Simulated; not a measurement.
Run this with the program, Python API and show what comes out.

Script `catio3.py`:
```python
import warnings

import dft as az
import numpy as np


def main() -> None:
    warnings.simplefilter("ignore", az.DeckWarning)

    lattice = az.Lattice.of(
        [2.651, -2.683, 0.0],
        [2.651, 2.683, 0.0],
        [0.0, 0.0, 3.777],
    )
    sites = [
        ("Ca", [0.5, 0.5, 0.0]),
        ("Ti", [0.0, 0.0, 0.5]),
        ("O", [0.0, 0.0, 0.0]),
        ("O", [0.0, 0.5, 0.5]),
        ("O", [0.5, 0.0, 0.5]),
    ]
    xtal = az.Crystal(lattice=lattice)
    for symbol, position in sites:
        xtal = xtal.atom(symbol, position)

    calc = xtal.calculation().functional("pbesol").basis(550).kpoints(6, 6, 6).occupations("fixed")
    res = calc.band_table().run()
    data = res.report
    levels = np.array(data["eigenvalues_ev"])
    filled = round(data["n_electrons"] / 2)
    edges = {"top filled band": (filled - 1, levels[:, filled - 1].argmax()), "lowest empty band": (filled, levels[:, filled].argmin())}
    gap = levels[:, filled].min() - levels[:, filled - 1].max()
    print(f"gap on the mesh {gap:.3f} eV")
    if gap <= 0.05:
        print("no gap: band-edge masses have no meaning here")
        edges = {}
    reciprocal = 2 * np.pi * np.linalg.inv(res.lattice.cell_ang).T
    step = 0.008  # 1/A

    pairs = [(0, 1), (0, 2), (1, 2)]
    moves = [sign * axis for axis in np.eye(3) for sign in (-1, 1)]
    moves += [s1 * np.eye(3)[i] + s2 * np.eye(3)[j] for i, j in pairs for s1 in (1, -1) for s2 in (1, -1)]
    for name, (band, index) in edges.items():
        together = int(np.sum(np.abs(levels[index] - levels[index, band]) < 2e-3))
        print(name, "at k =", np.round(data["kpoints_frac"][index], 4), f"E = {levels[index, band]:.4f} eV, degeneracy {together}")
        centre = np.array(data["kpoints_frac"][index]) @ reciprocal
        points = [centre] + [centre + step * move for move in moves]
        table = calc.band_structure(points, intervals=1, cartesian=True).run().band_structure().channels[0].eigenvalues_ev
        if together > 1:
            level = np.flatnonzero(np.abs(levels[index] - levels[index, band]) < 2e-3)
            along = (table[1, level] + table[2, level] - 2 * table[0, level]) / step ** 2
            print("  degenerate level, no single mass tensor; masses of its branches along x:", np.round(7.61996 / along, 3), "m_e")
            continue
        e = table[:, band]
        hessian = np.diag((e[1:7:2] + e[2:7:2] - 2 * e[0]) / step ** 2)
        for (i, j), (pp, pm, mp, mm) in zip(pairs, e[7:].reshape(3, 4)):
            hessian[i, j] = hessian[j, i] = (pp - pm - mp + mm) / (4 * step ** 2)
        curvatures, axes = np.linalg.eigh(hessian)
        slope = (e[2:7:2] - e[1:7:2]) / (2 * step)
        print("  slope (eV A):", np.round(slope, 3) + 0.0, "" if np.abs(slope).max() < 0.05 else "- no extremum here, so these are local curvatures and no band-edge masses")
        for curvature, axis in zip(curvatures, axes.T):
            print(f"  principal mass {7.61996 / curvature:8.3f} m_e along", np.round(axis, 2) + 0.0)


if __name__ == "__main__":
    main()
```

Running `python catio3.py` prints:
```text
gap on the mesh 1.940 eV
top filled band at k = [-0.5 -0.5 -0.5] E = 10.1929 eV, degeneracy 2
  degenerate level, no single mass tensor; masses of its branches along x: [-0.725 -2.729] m_e
lowest empty band at k = [0. 0. 0.] E = 12.1328 eV, degeneracy 1
  slope (eV A): [0. 0. 0.]
  principal mass    0.771 m_e along [1. 0. 0.]
  principal mass    0.541 m_e along [0. 1. 0.]
  principal mass    0.342 m_e along [0. 0. 1.]
```

The run is spin-unpolarised. Semilocal gaps usually lie well under measured ones. The computed bands are complete only to about 4.6 eV above the Fermi level. The starting cell is as deposited in a crystallographic database; the results hold for this polymorph, which needn't be the stable one. Levels are Kohn-Sham eigenvalues on this mesh. The masses are finite-difference curvatures at extrema found on a coarse mesh, which needn't be the true band edges; a step that is long against the gap makes them too heavy. At a valence maximum the curvature is negative (the hole mass is its size); mixed signs mark a saddle. Spin-orbit coupling is left out, and light masses scale with the Kohn-Sham gap. The whole script took 19 s on 1 thread of Arm Neoverse V1, on a shared host, peak memory 0.45 GiB.
